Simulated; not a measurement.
MnPd: equation of state with LDA

Crystal: MnPd.

```
Pd Mn
1.0
     2.87700    0.00000    0.00000
     0.00000    2.87700    0.00000
     0.00000    0.00000    3.58500
Pd Mn
1 1
Direct
  0.50000 0.50000 0.50000
  0.00000 0.00000 0.00000
```

```yaml
Program: an electronic-structure code
Task: equation of state
Functional: LDA
Potentials_or_basis: all-electron LAPW, scalar-relativistic
Basis_error_allowed: 0.001 eV/atom
k_mesh: 9 × 9 × 8
Occupations: fermi-dirac, width 0.05 eV
Spin: collinear spin, ferromagnetic start
Starting_moments: "[0.0, 4.0] μB"
```

```json
{"Equilibrium volume": "13.75 Å³/atom (rough: see the caveat)", "Bulk modulus at fixed shape and positions": "155 GPa (rough)"}
```

Energy against volume, from the lowest point:
```
volume (Å³/atom)  energy (meV/atom)
          13.947               0.00
          14.243               6.89
          14.540              19.00
          14.837              35.86
          15.133              57.04
          15.430              82.13
          15.727             110.69
```

All runs of the series together: 3.5 min on 2 threads of Arm Neoverse V1, with other jobs on the host.

Caveat: the minimum lies near or beyond the end of the volumes run; the cell was scaled at fixed shape and fractional positions, which overstates the stiffness of a crystal with free parameters, most of all of layers and chains.
